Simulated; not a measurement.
NbN, DFT, PBE, all-electron LAPW, scalar-relativistic, run on 1 thread of Intel(R) Xeon(R) Platinum 8488C (Sapphire Rapids) on a shared host.

The geometry is COD entry 1539168, unchecked; take it as a test cell. The listed cell was then made from it by scaling, straining or moving an atom.

Command: `dft run input.yaml --threads 1 --pin off --max-ram 4096MiB --backend cpu --events-out ev --progress --plain --runs-dir out`

```yaml
crystal:
  lattice:
    - [2.9670011375, -0.0296700114, -0.0296700114]
    - [-1.5091955524, 2.5843333638, -0.0108599779]
    - [-0.05538, -0.05538, 5.538]
  atoms:
    - { symbol: Nb, position: [0.3333333333, 0.6666666667, 0.25] }
    - { symbol: Nb, position: [0.6666666667, 0.3333333333, 0.75] }
    - { symbol: "N", position: [0.0, 0.0, 0.0] }
    - { symbol: "N", position: [0.0, 0.0, 0.5] }
kpoints:
  mp_grid: { grid: [14, 14, 7] }
  band_path:
    path:
      - [0.0, 0.0, 0.0]
      - [0.0, 0.0, 0.5]
      - [-0.5, 0.5, 0.0]
      - [0.0, 0.0, 0.0]
      - [0.0, -0.5, 0.0]
      - [-0.5, 0.0, 0.5]
      - [0.0, 0.0, 0.0]
      - [-0.5, 0.0, 0.0]
      - [0.0, -0.5, 0.5]
    npoints: 5
scf:
  occupations: { method: fermi_dirac, width: 0.05 }
hamiltonian:
  xc: pbe
  pseudopotentials: { kind: all_electron, lapw: { basis_error: 0.0005 } }
output:
  forces: true
  stress: true
  eigenvalues: true
```

**Question.** How large is the problem that the program sets up?

**Answer.** 688 irreducible k-points, 653 plane waves at Γ, 46 bands.

**Question.** About how long does it take, and how much memory does it use?

**Answer.** 5.8 min of wall time for 10 SCF iterations, with a peak of 3.7 GiB. Times on shared machines scatter by tens of per cent.
